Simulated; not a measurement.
## All-electron card of ZrIr

```
Zr Ir
1.0
     3.31800    0.00000    0.00000
     0.00000    3.31800    0.00000
     0.00000    0.00000    3.31800
Zr Ir
1 1
Cartesian
  1.6590 1.6590 1.6590
  0.0000 0.0000 0.0000
```

Atoms are numbered in the order listed.

The cell is COD entry 1523583, as deposited and not checked against the literature; nothing was relaxed.

Spin polarisation is left out, and whether a magnetic state lies lower isn't shown here.

No spin–orbit coupling, which matters for the heavy atoms here.

Methods: DFT, PBE, all-electron LAPW, scalar-relativistic; DFT, PBE, PAW with the program's default frozen-core files, scalar-relativistic.

For LAPW: a Γ-centred 10×10×10 k mesh, Fermi–Dirac smearing of 0.05 eV, basis error target 0.25 meV/atom, no spin polarisation. PAW takes a cutoff of 420 eV at this cell. The runs share mesh, smearing and spin set-up. Values come from LAPW unless marked.

| Property | Result |
| --- | --- |
| Bader charges (from the PAW run) | Zr1 +1.60, Ir2 -1.60 e |
| Volume per atom | 123.3 bohr³ |

Löwdin charges (with 0.23 e of the cell spilling out of the atomic basis, so their sizes and signs hang on that basis): what does the calculation give?

Zr1 0.17, Ir2 0.07 e.

Predict this quantity. Pressure at this cell.

-21.6 kbar.

Predict this quantity. Band gap.

none: with an odd electron count and no spin polarisation the bands can't all be full, a metal in this set-up (spin order or a larger cell could open a gap).

Predict this quantity. Density of states at the Fermi level (0.2 eV bin).

2.18 states/eV per cell.

Of two timed runs behind this (inputs of 2 atoms), the shorter needed 15 s of wall time and the longer 41 s, on one thread (processor not recorded). The program was a development build.
